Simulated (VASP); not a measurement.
Here is a VASP 6.6.1 calculation.

File INCAR:

```
SYSTEM = ScAlN2
  PREC = Accurate
  ENCUT = 900
  EDIFF = 1E-8
  ISMEAR = 0
  SIGMA = 0.05
  LREAL = .FALSE.
  LASPH = .TRUE.
  NELM = 100
  ALGO = Normal
  ISIF = 2
  LWAVE = .FALSE.
  LCHARG = .FALSE.
  GGA = PE
  ADDGRID = .FALSE.
```

KPOINTS

```
Automatic mesh
0
G
  7 7 7
  0 0 0
```

POSCAR

```
ScAlN2
1.0
   -2.1994840000      2.1994840000      4.1986215000
    2.1994840000     -2.1994840000      4.1986215000
    2.1994840000      2.1994840000     -4.1986215000
Sc Al N
2 2 4
Direct
    0.0249300000      0.0218680000      0.0351080000
    0.7198370000      0.2671030000      0.4923180000
    0.4765170000      0.5115960000     -0.0129080000
    0.2484910000      0.7593750000      0.5245910000
    0.7367600000      0.7096570000     -0.0236770000
    0.0068390000      0.5017400000      0.4914030000
    0.2796040000      0.2446150000      0.0075380000
    0.4969160000      0.9859050000      0.4975910000
```

Potentials or basis: VASP PAW PBE potentials, release 64 (Sc_sv, Al, N).

Launch:

```console
$ cat potpaw_PBE.64/Sc_sv/POTCAR potpaw_PBE.64/Al/POTCAR potpaw_PBE.64/N/POTCAR > POTCAR
$ mpirun -np 1 vasp_std > vasp.out
```

**Question.** Predict the pressure.

**Answer.** 4.7 GPa.

**Question.** What does it give for the largest force?

**Answer.** 2.986 eV/Å.

**Question.** Predict the band gap on the k mesh.

**Answer.** 1.42 eV, indirect (least direct gap 1.78 eV).

Forces on the atoms (eV/Å):
```
Sc  -0.717 -1.515 -1.378
Sc  -1.349  2.547  0.779
Al   0.003  0.845 -0.342
Al  -0.147 -0.344  1.026
N    2.074  0.038  0.076
N    0.667  0.652  0.292
N   -0.233 -2.050  0.581
N   -0.297 -0.174 -1.034
```

Caveat: an odd mesh through Γ misses points on the zone boundary, where band edges often lie.

Run time: the PBE single point behind this (8 atoms in its input) took 21 min of wall time on one MPI rank of AMD EPYC 9R14 (Zen 4). The host was shared, so the time is rough.
